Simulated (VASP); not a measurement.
Crystal: ZrSiO4 (Zircon).

```
Zr Si O
1.0
    -3.30350    3.30350    2.99100
     3.30350   -3.30350    2.99100
     3.30350    3.30350   -2.99100
Zr Si O
2 2 8
Direct
  0.00000 0.00000 0.00000
  0.75000 0.25000 0.50000
  0.50000 0.50000 0.00000
  0.25000 0.75000 0.50000
  0.67970 0.49580 0.81610
  0.24580 0.92970 0.31610
  0.67970 0.86360 0.18390
  0.61360 0.92970 0.68390
  0.07030 0.38640 0.31610
  0.50420 0.32030 0.18390
  0.07030 0.75420 0.68390
  0.13640 0.32030 0.81610
```

```yaml
Program: VASP 6.6.1
Task: relaxation of cell and atoms
Functional: PBE
Potentials_or_basis: VASP PAW PBE potentials, release 64 (Zr_sv, Si, O)
Cutoff: 600 eV
k_mesh: 5 × 5 × 5
Occupations: fermi-dirac, width 0.05 eV
Spin: no spin polarisation
```

At the start: pressure 6.7 GPa; volume 10.88 Å³/atom.

Task: How do energy, volume and symmetry change on relaxing?

Result: Over 7 steps the energy falls by 6.5 meV/atom and the volume is 11.19 Å³/atom (+2.8 %); space group I4_1/amd (No. 141, to 0.05 Å).

Step by step:
```
step  energy change (eV)  largest force (eV/Å)  pressure (GPa)  volume (Å³)
   1              0.0000                0.3666            6.75       130.56
   2              0.1404                0.9957           -8.97       139.41
   3             -0.0736                0.1924            0.41       133.73
   4             -0.0736                0.1816            0.53       133.67
   5             -0.0761                0.1327           -0.31       134.53
   6             -0.0778                0.0215            0.01       134.19
   7             -0.0781                0.0165           -0.02       134.24
```

Final structure:
```xyz
12
Lattice="-3.3357 3.3357 3.0160 3.3357 -3.3357 3.0160 3.3357 3.3357 -3.0160" Properties=species:S:1:pos:R:3 pbc="T T T"
Zr    0.0000    6.6714    0.0000
Zr    0.0000    3.3357    1.5080
Si    3.3357    3.3357    0.0000
Si    3.3357    0.0000    1.5080
O     2.1072    3.3357    1.0856
O     3.3357   -1.2285    2.5936
O     1.2285    0.0000    4.1017
O     3.3357    1.2285    2.5936
O     2.1072    0.0000    0.4224
O     0.0000    1.2285    1.9304
O     4.5642    0.0000    0.4224
O     3.3357    2.1072   -1.0856
```

Cost: the PBE cell relaxation behind this (12 atoms in its input) took 17 min of wall time on one MPI rank of Intel Xeon Platinum 8488C (Sapphire Rapids). The command was `mpirun -np 1 vasp_std > vasp.out`. The host was shared with other jobs, which can slow a run.
